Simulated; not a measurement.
**LaHg: convergence with k mesh**

Crystal: LaHg.

```
Hg La
1.0
     3.86400    0.00000    0.00000
     0.00000    3.86400    0.00000
     0.00000    0.00000    3.86400
Hg La
1 1
Cartesian
  0.0000 0.0000 0.0000
  1.9320 1.9320 1.9320
```

| Property | Result |
| --- | --- |
| Program | unnamed code |
| Task | convergence study |
| Functional | LDA |
| Potentials or basis | built-in PAW |
| Cutoff | 420 eV (not typed: the program's choice for these potentials) |
| k mesh | 2 × 2 × 2 |
| Occupations | gaussian, width 0.1 eV |
| Spin | no spin polarisation |

These are the settings of the first run; the series varies k mesh, with any setting tied to it.

Hardware: 2 threads of Arm Neoverse V1, with other jobs on the host.

```tsv
k mesh	energy less the tightest run, at zero smearing (meV/atom)	pressure (GPa)	SCF cycles	CPU time (s)	peak memory (GiB)
2 × 2 × 2	-200.79	-6.55	7	0.84	0.28
3 × 3 × 3	-102.34	-5.20	6	0.8	0.28
4 × 4 × 4	-25.15	-4.00	6	1.1	0.29
5 × 5 × 5	-16.45	-3.49	6	1.1	0.29
6 × 6 × 6	-9.07	-3.21	6	1.6	0.31
8 × 8 × 8	0.56	-2.94	6	2.4	0.34
10 × 10 × 10	0.33	-3.01	6	3.5	0.35
11 × 11 × 11	0.00	-3.06	6	3.5	0.35
```

Against the tightest run, the energy stays within 1 meV/atom from 8 × 8 × 8 on; the pressure stays within 0.1 GPa from 10 × 10 × 10 on. Meshes of other sizes hit other points, so gaps and Fermi surfaces needn't settle smoothly. The tightest run that finished is the yardstick and may itself not be fully converged.

Caveat, for the tightest run too: the PAW data sets come from PBE, with cores solved anew for the run's functional, which leaves a small shift of forces and pressure. Spin-orbit coupling is left out, which matters for the levels of Hg, La.
